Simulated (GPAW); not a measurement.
A run of GPAW 26.7.0 is set up as follows.

File run.py:

```python
from ase import Atoms
from ase.dft.bandgap import bandgap
from ase.io import write
from gpaw import GPAW, PW

atoms = Atoms(['Ga', 'Ga', 'S', 'S'],
              cell=[[1.8018243468, 1.0402837716, 7.9893054913],
                    [-1.8018243468, 1.0402837716, 7.9893054913],
                    [0.0, -2.0805675433, 7.9893054913]],
              scaled_positions=[[0.05082419, 0.05082419, 0.05082419],
                                [0.94917581, 0.94917581, 0.94917581],
                                [0.76194813, 0.76194813, 0.76194813],
                                [0.23805187, 0.23805187, 0.23805187]],
              pbc=True)

calc = GPAW(mode=PW(600),
            xc='TB09',
            kpts={'size': (6, 6, 6), 'gamma': True},
            occupations={'name': 'fermi-dirac', 'width': 0.05},
            nbands=20,
            convergence={'density': 1e-05, 'energy': 1e-05},
            eigensolver='cg',
            maxiter=150,
            txt='gpaw.txt')
atoms.calc = calc
energy = atoms.get_potential_energy()
calc.write('gs.gpw')
write('result.traj', atoms)
print('Fermi level:', round(calc.get_fermi_level(), 4), 'eV')
print(f'Gap: {bandgap(calc)[0]:.4f} eV, direct: {bandgap(calc, direct=True)[0]:.4f} eV')
```

Potentials or basis: GPAW PAW data sets for LDA (gpaw-data 1.2.1), pw.

The run is started by

```bash
$ OMP_NUM_THREADS=1 python run.py
```

What does it give for the band gap on the k mesh?

2.60 eV, indirect (least direct gap 2.88 eV).

Caveat: a model potential gives levels but no total energy. A k mesh can miss the band edges.

Run time: the TB-mBJ single point behind this (4 atoms in its input) needed 4.3 min (wall time) on one thread of Intel Xeon Platinum 8488C (Sapphire Rapids). The host was shared, so the time is rough.
